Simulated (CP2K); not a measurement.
Runs of CP2K 2026.2 on Al2O3. The structure is orthorhombic, space group Cmc2_1 (No. 36). Conventional cell: a = 9.671 Å, b = 5.504 Å, c = 4.925 Å, α = 90.00°, β = 90.00°, γ = 90.00°. Al (site symmetry 1) has 4 O at 1.68 to 1.80 Å as nearest neighbours. O (site symmetry m) is surrounded by 2 Al at 1.68 Å. Around O (site symmetry 1) lie 3 Al at 1.78 to 1.80 Å. Measurements of this composition are mostly on another form, of space group No. 167.

| task | level | points a segment of the path (NPOINTS) | bands added on the path | cutoff of the non-local correlation (Ry) | gap on the mesh (eV) | pressure (GPa) | largest force (eV/Å) |
| --- | --- | --- | --- | --- | --- | --- | --- |
| single point | OLYP | - | - | - | 4.83 | 2.8 | - |
| single point | PBE | - | - | - | 4.40 | 4.0 | (b) |
| band structure | PBEsol | 6 | 2 | - | 4.26 | 3.5 | 0.21 |
| band structure | LDA | 6 | 2 | - | 4.16 | 3.2 | 0.22 |
| single point | optB88-vdW | - | - | 300 | 4.43 | 2.7 | - |
| band structure | r2SCAN | 6 | 2 | - | 4.94 | (a) | 0.30 |
| single point | AM05 | - | - | - | 4.37 | 4.1 | 0.22 |

Alike in all rows: potentials or basis POTENTIAL_UZH Al GTH-PBE-q3, O GTH-PBE-q6; DZVP-MOLOPT-PBE-GTH basis; no spin polarisation; cell as given; k mesh 4 × 4 × 4; smearing fermi-dirac 0.05 eV.

Q: Estimate the missing entries.

A: (a) 0.6; (b) 0.24.

Caveats: the basis of atomic orbitals isn't converged, which shifts pressures, moduli and gaps; the potentials were made for another functional, which shifts forces and pressure (some runs); the forces don't sum to zero, a sign of grid noise (some runs).

Wall-clock times with 10 atoms in the input: PBEsol band structure, 83 s; PBE single point, 90 s; LDA band structure, 92 s; AM05 single point, 97 s; optB88-vdW single point, 1.8 min; OLYP single point, 2.2 min; r2SCAN band structure, 3.4 min. They ran on one thread of Intel Xeon 6975P-C (Granite Rapids). The times give a sense of scale, and aren't a controlled comparison. The hosts were shared with other jobs, which can slow a run.
